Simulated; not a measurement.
**SrO: equation of state with r2SCAN**

The system is SrO.

```xyz
2
Lattice="0.0000 2.5663 2.5663 2.5663 0.0000 2.5663 2.5663 2.5663 0.0000" Properties=species:S:1:pos:R:3 pbc="T T T"
Sr    2.5663    2.5663    2.5663
O     0.0000    0.0000    0.0000
```

| Item | Value |
| --- | --- |
| Program | unnamed code |
| Task | equation of state |
| Functional | r2SCAN |
| Potentials or basis | all-electron LAPW, scalar-relativistic |
| Basis error allowed | 0.001 eV/atom |
| k mesh | 9 × 9 × 9 |
| Occupations | fermi-dirac, width 0.05 eV |
| Spin | no spin polarisation |

The equilibrium volume is 17.17 Å³/atom and the bulk modulus is 93 GPa. The pressure derivative of the bulk modulus is 4.5.

Energy against volume, from the lowest point:
```csv
volume (Å³/atom),energy (meV/atom)
15.887,32.13
16.225,16.74
16.563,6.60
16.901,1.19
17.239,0.00
17.577,2.63
17.915,8.66
```

All runs of the series together: 51 s on 1 thread of AMD EPYC 7R13 Processor (Zen 3), with other jobs on the host.

Zero-point motion and thermal expansion aren't in these numbers.
